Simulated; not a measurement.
# Ge (Fd-3m): a series of runs

Runs on Ge. Level: PBE. Tasks: single point, equation of state.

Program: an electronic-structure code. These are calculated values, not measurements. Logs are shortened: lines on timing, memory, paths and dates and some standing lists are left out, and cuts for length are marked.

### 1 The structure

The structure is cubic, space group Fd-3m (No. 227). The conventional cell has a = 5.658 Å, b = 5.658 Å, c = 5.658 Å, α = 90.00°, β = 90.00°, γ = 90.00°. Ge (site symmetry -43m) is surrounded by 4 Ge at 2.45 Å.

### 2 Single point, PBE, 21.28 Å³/atom (volume scaled by 0.94)

File input.yaml:

```yaml
crystal:
  lattice:
    - [0.0, 2.7711609388, 2.7711609388]
    - [2.7711609388, 0.0, 2.7711609388]
    - [2.7711609388, 2.7711609388, 0.0]
  atoms:
    - { symbol: Ge, position: [0.75, 0.75, 0.75] }
    - { symbol: Ge, position: [0.5, 0.5, 0.5] }
hamiltonian:
  xc: pbe
  pseudopotentials: { kind: paw }
kpoints:
  mp_grid: { grid: [8, 8, 8] }
scf:
  occupations: { method: fermi_dirac, width: 0.05 }
output:
  forces: true
  stress: true
  eigenvalues: true
```

Potentials or basis: built-in PAW.

Command:

```sh
> dft run input.yaml --threads 2 --pin off --max-ram 5120MiB --backend cpu --events-out ev --progress --plain --runs-dir out
```

Output:

```text
Warning: RAYON_NUM_THREADS=2 ignored (pool sized by the plan → 2); use --threads N
Engine: dft, aarch64-unknown-linux-gnu
Pseudopotentials: kind: paw
Pseudopotential: Ge, paw, valence charge 14, recommended cutoff 420 eV (normal), Ge.paw
Functional definition: PBE
  parameter kappa = 0.804
  parameter beta = 0.06672455060314922
  exchange = pbe_x(kappa = kappa, mu = beta*pi^2/3)
  correlation = pbe_c(beta = beta)
Crystal: 2 atoms, lattice volume = 42.561 Å³
Basis set: ecut = 420 eV, 869 PW (Γ), exchange–correlation on 54×54×54 points (8 copies of the dense FFT grid, shifted against one another)
Bands: 18, of which v1, the nominal top of the filled ones, is band 14 counted from 1 (13 counted from 0)
Symmetry: 48 space group operations
Space group: Fd-3m (ITA 227), of the structure as read, at distance tolerance 3.5e-5 Å
k-points: 29 of 512
Non-local potential: Ge, projectors of the file, l = 0: 2, l = 1: 2, l = 2: 3, l = 3: 1
PAW form: soft (Blöchl's): semilocal exchange-correlation on the pseudo side does not see the compensation charge
PAW one-centre angular grid: Ge, 590 points (default); XC on 64 Gauss nodes
Initial density: superposition of atomic densities (neutral atoms: chi_scale 0, normalization atom), corrected by the library's trained network
Initial wavefunctions: pseudopotential atomic-orbital guess
Functional: x = pbe(κ = 0.804, μ = 0.2195149727645171), c = pbe(β = 0.06672455060314922)
SCF iter   1: F=—  HF=-8589.826487 eV  |F-HF|=—  |Δ(HF+E_count)|=         —  Δρ=8.88e-4  dr2=2.28e-4  ethr=1.77e-3  ⟨swp⟩=6.0  Hψ=2475  notcnv=0
preconditioner: auto → none  [insulator: Δε(μ)=0.378 eV  Ē_g=23.734 eV  σ=0.050 eV  W_gap=0.95  n_scr=14 (ndim 8)  ℏωp=30.1 eV  f_vac=0.053  D(μ)=0.01/eV (n_scr^D=0)  ε∞_Penn≈2.6]
SCF iter   2: F=—  HF=-8589.825945 eV  |F-HF|=—  |Δ(HF+E_count)|=   5.42e-4  Δρ=7.52e-4  dr2=9.74e-5  ethr=8.13e-7  ⟨swp⟩=2.1  Hψ=1164  notcnv=0
SCF iter   3: F=—  HF=-8589.825888 eV  |F-HF|=—  |Δ(HF+E_count)|=   5.68e-5  Δρ=3.95e-4  dr2=2.50e-5  ethr=3.48e-7  ⟨swp⟩=2.0  Hψ=821  notcnv=0
SCF iter   4: F=—  HF=-8589.825932 eV  |F-HF|=—  |Δ(HF+E_count)|=   4.36e-5  Δρ=1.76e-4  dr2=6.47e-6  ethr=8.91e-8  ⟨swp⟩=2.0  Hψ=933  notcnv=0
SCF iter   5: F=—  HF=-8589.825925 eV  |F-HF|=—  |Δ(HF+E_count)|=   7.13e-6  Δρ=7.80e-5  dr2=1.20e-6  ethr=2.31e-8  ⟨swp⟩=2.0  Hψ=832  notcnv=0
SCF iter   6: F=—  HF=-8589.825924 eV  |F-HF|=—  |Δ(HF+E_count)|=   1.30e-6  Δρ=2.39e-5  dr2=1.04e-7  ethr=4.27e-9  ⟨swp⟩=2.0  Hψ=883  notcnv=0
SCF iter   7: F=-8589.825923 eV  HF=-8589.825923 eV  |F-HF|=1.34e-8  |Δ(HF+E_count)|=   1.09e-7  Δρ=5.48e-6  dr2=5.59e-9  ethr=3.57e-10  ⟨swp⟩=4.0  Hψ=1829  notcnv=0
SCF 1 converged in 7 iterations: F = -8589.825923 eV  dr2 = 5.59e-9
SCF converged after 7 iterations
Free energy (F): -8589.825923 eV
Harris-Foulkes:  -8589.825923 eV  (|F-HF|=1.34e-8)
Internal energy: -8589.825743 eV  (E = F + TS)
E sigma→0 (E₀):  -8589.825833 eV
Entropy (-TS):   -0.000180 eV (-0.090 meV/atom)
Fermi energy:    9.602024 eV
--- Per-component energies (eV) ---
  E_band       = -277.832019
  E_kinetic    = 225.098553
  E_local      = -4851.413855  (includes V_loc(G=0)·N_el)
  E_nonlocal   = 838.189339
  E_hartree    = 2134.010672
  E_xc         = -152.180967
  E_vxc        = -130.636265  (∫ρ·V_xc dr)
  E_paw        = -4040.397606  (= ΣΔE_a)
  E_vpaw       = -627.085628  (= ΣTr[D̂ρ^β])
  E_aug_tail   = 0.000841  (compensation charges beyond the density's cutoff)
  E_ewald      = -2743.132721
  E_smearing   = -0.000180  (= −TS)
  E_closure    = -0.000000  (closes the sum)
  Σ components = -8589.825923   (vs F -8589.825923, Δ=0.00e0)
--- Forces (eV/Å), atoms counted from 1 ---
  atom   1  Ge    -0.00000000     0.00000000     0.00000000
  atom   2  Ge     0.00000000     0.00000000     0.00000000
  max |Σ_I F_I| component: 4.63e-17 eV/Å
--- Stress (GPa, compression-positive) ---
        9.006119      -0.000000       0.000000
        0.000000       9.006119      -0.000000
       -0.000000       0.000000       9.006119
  P = ⅓ Tr σ = 9.0061 GPa (90.061 kbar)
--- Band table (eV; the first three rows and the last of 29) ---
  k-point 0: bands = ["-15.4755", "-15.4755", "-15.4755", "-15.4348", "-15.4348", "-15.1873", "-15.1873", "-15.1873", "-15.1679", "-15.1679", "-3.8355", "9.4284", "9.4284", "9.4284", "10.0351", "11.9980", "11.9980", "11.9980"]
  k-point 1: bands = ["-15.4852", "-15.4852", "-15.4726", "-15.4211", "-15.4211", "-15.2001", "-15.2001", "-15.1908", "-15.1572", "-15.1572", "-3.6336", "7.1362", "9.0634", "9.0634", "10.7552", "12.4808", "12.4808", "13.1288"]
  k-point 2: bands = ["-15.4970", "-15.4970", "-15.4656", "-15.4008", "-15.4008", "-15.2156", "-15.2156", "-15.1992", "-15.1457", "-15.1457", "-3.0460", "4.6152", "8.4773", "8.4773", "10.3124", "13.1329", "13.1329", "15.4301"]
  k-point 28: bands = ["-15.5313", "-15.5313", "-15.3665", "-15.3665", "-15.3079", "-15.3079", "-15.2695", "-15.2695", "-15.1070", "-15.1070", "0.4134", "0.4134", "5.2189", "5.2189", "13.9963", "13.9963", "14.1780", "14.1780"]
```

Wall time 0.83 s (2 threads of Arm Neoverse V1, shared host); peak memory 0.29 GiB.

What came out:

* Free energy: -8589.8259 eV
* Pressure: 9.0 GPa
* Band gap on the k mesh: 0.38 eV, indirect (least direct gap 0.61 eV)

### 3 Single point, PBE, 21.73 Å³/atom (volume scaled by 0.96)

Changes to input.yaml since step 2:

```diff
@@ -2,5 +2,5 @@
   lattice:
-    - [0.0, 2.7711609388, 2.7711609388]
-    - [2.7711609388, 0.0, 2.7711609388]
-    - [2.7711609388, 2.7711609388, 0.0]
+    - [0.0, 2.7906767997, 2.7906767997]
+    - [2.7906767997, 0.0, 2.7906767997]
+    - [2.7906767997, 2.7906767997, 0.0]
   atoms:
```

Potentials or basis: built-in PAW.

Command:

```sh
> dft run input.yaml --threads 2 --pin off --max-ram 5120MiB --backend cpu --events-out ev --progress --plain --runs-dir out
```

It took 0.82 s on 2 threads of Arm Neoverse V1, shared host; peak memory 0.29 GiB.

It converged, with:

```
Free energy            : -8589.8710 eV
Pressure               : 7.0 GPa
Band gap on the k mesh : 0.31 eV, indirect (least direct gap 0.41 eV)
```

### 4 Single point, PBE, 22.19 Å³/atom (volume scaled by 0.98)

Changes to input.yaml since step 3:

```diff
@@ -2,5 +2,5 @@
   lattice:
-    - [0.0, 2.7906767997, 2.7906767997]
-    - [2.7906767997, 0.0, 2.7906767997]
-    - [2.7906767997, 2.7906767997, 0.0]
+    - [0.0, 2.8099234548, 2.8099234548]
+    - [2.8099234548, 0.0, 2.8099234548]
+    - [2.8099234548, 2.8099234548, 0.0]
   atoms:
```

Command:

```sh
> dft run input.yaml --threads 2 --pin off --max-ram 5120MiB --backend cpu --events-out ev --progress --plain --runs-dir out
```

It took 0.81 s on 2 threads of Arm Neoverse V1, shared host; peak memory 0.29 GiB.

The run converged. Its results:

```
Free energy            : -8589.9053 eV
Pressure               : 5.2 GPa
Band gap on the k mesh : 0.22 eV, direct
```

### 5 Single point, PBE, 22.64 Å³/atom

Changes to input.yaml since step 4:

```diff
@@ -2,5 +2,5 @@
   lattice:
-    - [0.0, 2.8099234548, 2.8099234548]
-    - [2.8099234548, 0.0, 2.8099234548]
-    - [2.8099234548, 2.8099234548, 0.0]
+    - [0.0, 2.82891, 2.82891]
+    - [2.82891, 0.0, 2.82891]
+    - [2.82891, 2.82891, 0.0]
   atoms:
```

Command:

```sh
> dft run input.yaml --threads 2 --pin off --max-ram 5120MiB --backend cpu --events-out ev --progress --plain --runs-dir out
```

Run time: 0.83 s. Hardware: 2 threads of Arm Neoverse V1, shared host; peak memory 0.29 GiB.

Results (log left out):

```yaml
Free_energy: -8589.9302 eV
Pressure: 3.6 GPa
Band_gap_on_the_k_mesh: none (metal or under the smearing width)
```

### 6 Single point, PBE, 23.09 Å³/atom (volume scaled by 1.02)

Changes to input.yaml since step 5:

```diff
@@ -2,5 +2,5 @@
   lattice:
-    - [0.0, 2.82891, 2.82891]
-    - [2.82891, 0.0, 2.82891]
-    - [2.82891, 2.82891, 0.0]
+    - [0.0, 2.8476450493, 2.8476450493]
+    - [2.8476450493, 0.0, 2.8476450493]
+    - [2.8476450493, 2.8476450493, 0.0]
   atoms:
@@ -19 +19,5 @@
   eigenvalues: true
+  write_density: true
+  write_potential: true
+  elf: true
+  volumetric_format: npy
```

Potentials or basis: built-in PAW.

Command:

```sh
> dft run input.yaml --threads 2 --pin off --max-ram 5120MiB --backend cpu --events-out ev --progress --plain --runs-dir out
```

Wall time 1.1 s (2 threads of Arm Neoverse V1, shared host); peak memory 0.3 GiB.

Results (log left out):

```
Free energy            : -8589.9467 eV
Pressure               : 2.2 GPa
Band gap on the k mesh : none (metal or under the smearing width)
```

### 7 Single point, PBE, 23.54 Å³/atom (volume scaled by 1.04)

Changes to input.yaml since step 6:

```diff
@@ -2,5 +2,5 @@
   lattice:
-    - [0.0, 2.8476450493, 2.8476450493]
-    - [2.8476450493, 0.0, 2.8476450493]
-    - [2.8476450493, 2.8476450493, 0.0]
+    - [0.0, 2.8661367691, 2.8661367691]
+    - [2.8661367691, 0.0, 2.8661367691]
+    - [2.8661367691, 2.8661367691, 0.0]
   atoms:
```

Command:

```sh
> dft run input.yaml --threads 2 --pin off --max-ram 5120MiB --backend cpu --events-out ev --progress --plain --runs-dir out
```

It took 1 s on 2 threads of Arm Neoverse V1, shared host; peak memory 0.31 GiB.

The run converged. Its results:

- Free energy: -8589.9556 eV
- Pressure: 0.9 GPa
- Band gap on the k mesh: none (metal or under the smearing width)

### 8 Single point, PBE, 24.00 Å³/atom (volume scaled by 1.06)

File input.yaml:

```yaml
crystal:
  lattice:
    - [0.0, 2.8843929095, 2.8843929095]
    - [2.8843929095, 0.0, 2.8843929095]
    - [2.8843929095, 2.8843929095, 0.0]
  atoms:
    - { symbol: Ge, position: [0.75, 0.75, 0.75] }
    - { symbol: Ge, position: [0.5, 0.5, 0.5] }
hamiltonian:
  xc: pbe
  pseudopotentials: { kind: paw }
kpoints:
  mp_grid: { grid: [8, 8, 8] }
scf:
  occupations: { method: fermi_dirac, width: 0.05 }
output:
  forces: true
  stress: true
  eigenvalues: true
```

Command:

```sh
> dft run input.yaml --threads 2 --pin off --max-ram 5120MiB --backend cpu --events-out ev --progress --plain --runs-dir out
```

Run time: 0.84 s. Hardware: 2 threads of Arm Neoverse V1, shared host; peak memory 0.3 GiB.

It converged, with:

```yaml
Free_energy: -8589.9576 eV
Pressure: -0.2 GPa
Band_gap_on_the_k_mesh: none (metal or under the smearing width)
```

### 9 Equation of state, PBE

Potentials or basis: built-in PAW.

No new run: the results of the series are fitted here.

Results:

```yaml
Equilibrium_volume: "23.92 Å³/atom (rough: see the caveat)"
Bulk_modulus: 58 GPa (rough)
```

Energy against volume, from the lowest point:
| volume (Å³/atom) | energy (meV/atom) |
| --- | --- |
| 21.281 | 65.86 |
| 21.733 | 43.32 |
| 22.186 | 26.16 |
| 22.639 | 13.73 |
| 23.092 | 5.46 |
| 23.545 | 1.01 |
| 23.997 | 0.00 |

Caveat: the minimum lies near or beyond the end of the volumes run.
